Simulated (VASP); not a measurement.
# AlP, relaxation of the cell: which settings are enough?

AlP, F-43m (no. 216), 2 atoms in the cell. PBEsol; PAW potentials P, Al (PBE set). VASP 6.6.1. The cell is changed on purpose: volume scaled by 1.03.

Wanted: cell volume within 1 %; lattice lengths within 0.4 %; shortest distances from each atom, periodic images included within 0.02 Å.

What the run is for: cell.

Caution: several EDIFFG values stop at the same step here, so the series hardly tests them.

The series start from Plane-wave cutoff (eV): 380; k-point mesh: 6 × 6 × 6; Relaxation passes: 2; Ionic threshold (EDIFFG): -0.005; Precision mode (PREC): Accurate; Relaxation algorithm: IBRION=2 POTIM=0.5; Electronic threshold (eV): 1e-6. Each series keeps the choices made before it, and each single choice may use up half of a tolerance. Times cover all steps of a run.

## Plane-wave cutoff (eV)

| Plane-wave cutoff (eV) | Cell volume (Å³) | Lattice lengths, largest deviation against the largest value | Shortest distances from each atom, periodic images included, largest deviation (Å) | Time (s) |
|---|---|---|---|---|
| 260 | 40.85 | 0.095 % | 0.002 | 5.9 |
| 290 | 40.91 | 0.05 % | 0.001 | 6.6 |
| 330 | 40.94 | 0.022 % | 0.001 | 6.7 |
| 380 | 40.96 | 0.0067 % | 0.000 | 11 |
| 450 | 40.96 | 0.0059 % | 0.000 | 11 |
| 540 | 40.96 | 0.0046 % | 0.000 | 14 |
| 680 (reference) | 40.97 | 0 % | 0.000 | 19 |

Chosen: 260, the loosest value from which every tighter one stays within half of the tolerance.

## k-point mesh

| k-point mesh | Cell volume (Å³) | Lattice lengths, largest deviation against the largest value | Shortest distances from each atom, periodic images included, largest deviation (Å) | Time (s) |
|---|---|---|---|---|
| 3 × 3 × 3 | 41.49 | 0.53 % | 0.013 | 4.3 |
| 4 × 4 × 4 | 41.02 | 0.16 % | 0.004 | 4.6 |
| 5 × 5 × 5 | 40.89 | 0.049 % | 0.001 | 5.0 |
| 6 × 6 × 6 | 40.85 | 0.016 % | 0.000 | 5.9 |
| 7 × 7 × 7 | 40.84 | 0.0044 % | 0.000 | 6.5 |
| 9 × 9 × 9 (reference) | 40.83 | 0 % | 0.000 | 8.6 |

Chosen: 4 × 4 × 4.

## Relaxation passes

| Relaxation passes | Cell volume (Å³) | Lattice lengths, largest deviation against the largest value | Shortest distances from each atom, periodic images included, largest deviation (Å) | Time (s) |
|---|---|---|---|---|
| 1 | 41.02 | 0 % | 0.000 | 3.5 |
| 2 | 41.02 | 0 % | 0.000 | 4.6 |
| 3 (reference) | 41.02 | 0 % | 0.000 | 6.0 |

Chosen: 1.

## Ionic threshold (EDIFFG)

| Ionic threshold (EDIFFG) | Cell volume (Å³) | Lattice lengths, largest deviation against the largest value | Shortest distances from each atom, periodic images included, largest deviation (Å) | Time (s) |
|---|---|---|---|---|
| -0.05 | 41.02 | 0 % | 0.000 | 3.6 |
| -0.02 | 41.02 | 0 % | 0.000 | 3.5 |
| -0.01 | 41.02 | 0 % | 0.000 | 3.5 |
| -0.005 | 41.02 | 0 % | 0.000 | 3.5 |
| -0.002 (reference) | 41.02 | 0 % | 0.000 | 3.5 |

Chosen: -0.05.

The chosen run and the next tighter one took the same steps, so the threshold itself isn't tested here.

## Precision mode (PREC)

| Precision mode (PREC) | Cell volume (Å³) | Lattice lengths, largest deviation against the largest value | Shortest distances from each atom, periodic images included, largest deviation (Å) | Time (s) |
|---|---|---|---|---|
| Normal | 41.03 | 0.001 % | 0.000 | 2.6 |
| Accurate (reference) | 41.02 | 0 % | 0.000 | 3.6 |

Chosen: Normal.

## Relaxation algorithm

| Relaxation algorithm | Cell volume (Å³) | Lattice lengths, largest deviation against the largest value | Shortest distances from each atom, periodic images included, largest deviation (Å) | Time (s) |
|---|---|---|---|---|
| IBRION=2 POTIM=0.5 | 41.03 | 0 % | 0.000 | 2.6 |
| IBRION=2 POTIM=0.2 | 41.04 | 0.0098 % | 0.000 | 2.5 |
| IBRION=1 POTIM=0.5 | 41.03 | 0.0065 % | 0.000 | 2.7 |
| IBRION=1 POTIM=0.2 | 41.02 | 0.00077 % | 0.000 | 2.7 |

Chosen: IBRION=2 POTIM=0.5; no other choice that stays within half of the tolerance saves 30 % of the time.

## Electronic threshold (eV)

| Electronic threshold (eV) | Cell volume (Å³) | Lattice lengths, largest deviation against the largest value | Shortest distances from each atom, periodic images included, largest deviation (Å) | Time (s) |
|---|---|---|---|---|
| 0.0001 | 41.01 | 0.011 % | 0.000 | 2.1 |
| 1e-5 | 41.02 | 0.0016 % | 0.000 | 2.4 |
| 1e-6 | 41.03 | 0 % | 0.000 | 2.6 |
| 1e-7 (reference) | 41.03 | 0 % | 0.000 | 2.9 |

Chosen: 0.0001.

## All choices together

| Input | Cell volume (Å³) | Lattice lengths, largest deviation against the largest value | Shortest distances from each atom, periodic images included, largest deviation (Å) | Time (s) |
|---|---|---|---|---|
| the program's defaults (naive) | 41 | 0.038 % | 0.001 | 2.0 |
| chosen settings | 41.01 | 0.051 % | 0.001 | 2.1 |
| reference settings throughout | 40.95 | 0 % | 0.000 | 42 |

The tolerance is met.

Values of the reference run: Lattice lengths: 3.869, 3.869, 3.869 Å; Shortest distances from each atom, periodic images included: 2.369, 2.369, 2.369, 2.369, 2.369, 2.369, 2.369, 2.369 Å.

## The input

INCAR.step1:
```
GGA      = PS             # functional
ISMEAR   = 0              # smearing method
SIGMA    = 0.03           # smearing width, eV
LWAVE    = F              # write WAVECAR
LCHARG   = F              # write CHGCAR
NSW      = 80             # ionic steps
PREC     = Normal         # precision mode
LASPH    = T              # aspherical terms in the spheres
LREAL    = F              # projectors in reciprocal space
ALGO     = Normal         # electronic algorithm
EDIFF    = 1E-4           # SCF threshold, eV
NELM     = 120            # most SCF steps
GGA_COMPAT= F            
IBRION   = 2              # ionic algorithm
ISIF     = 3              # what is computed and relaxed
EDIFFG   = -0.05          # ionic threshold
NELMIN   = 4            
ENCUT    = 260            # plane-wave cutoff, eV
EFERMI   = MIDGAP       
POTIM    = 0.5            # step
```

INCAR.step2, as INCAR.step1 but for:
```
- NSW = 80
- IBRION = 2
- ISIF = 3
- EDIFFG = -0.05
- NELMIN = 4
- POTIM = 0.5
+ ISIF = 2
```

KPOINTS:
```
Automatic mesh
0
Gamma
  4 4 4
  0 0 0
```

POSCAR.step1:
```
AlP
1.0
    0.0000000000      2.7524869036      2.7524869036
    2.7524869036      0.0000000000      2.7524869036
    2.7524869036      2.7524869036      0.0000000000
P Al
1 1
Direct
    0.7500000000      0.7500000000      0.7500000000
    0.0000000000      0.0000000000      0.0000000000
```

Commands (each step's output is kept before the next begins):
```
cat potpaw_PBE.64/P/POTCAR potpaw_PBE.64/Al/POTCAR > POTCAR
cp INCAR.step1 INCAR
cp POSCAR.step1 POSCAR
mpirun -np 1 vasp_std > vasp.out
cp CONTCAR POSCAR
cp INCAR.step2 INCAR
mpirun -np 1 vasp_std > vasp.out
```

The naive input happens to agree within the tolerance here, in 2.0 s.

The chosen input took VASP 6.6.1 2.1 s on 1 core (Intel Xeon 6975P-C (Granite Rapids)), a shared host.
